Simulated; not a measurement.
**CdIn2Se4 (P-42m), zone-centre modes**

Theory: DFT PBEsol, scalar-relativistic, plane waves, PAW. The runs took a 420 eV cutoff, a Γ-centred 6×6×6 mesh and Gaussian smearing (0.05 eV). No spin polarisation.

Reference structure (relaxed at this level; it needn't be the usual structure):

```
Cd In Se
1.0
     5.77793    0.00000    0.00000
     0.00000    5.77793    0.00000
     0.00000    0.00000    5.91854
Cd In Se
1 2 4
Direct
  0.00000 0.00000 0.00000
  0.50000 0.00000 0.50000
  0.00000 0.50000 0.50000
  0.72334 0.27666 0.77114
  0.27666 0.27666 0.22886
  0.27666 0.72334 0.77114
  0.72334 0.72334 0.22886
```

Harmonic modes by finite displacements of 0.02 Å, without the LO–TO term.

Q: At this geometry, is the structure stable against these modes?

A: Yes: no mode is imaginary beyond 10 cm⁻¹, and only the three translations lie near zero.

Q: List the wavenumbers in cm⁻¹.

A: 0, 0, 0, 50, 50, 53, 66, 78, 78, 137, 157, 174, 174, 177, 177, 180, 182, 204, 204, 204, 210.

Cost: 1 run of about 12 core-minutes, on Arm Neoverse V2 (shared hosts).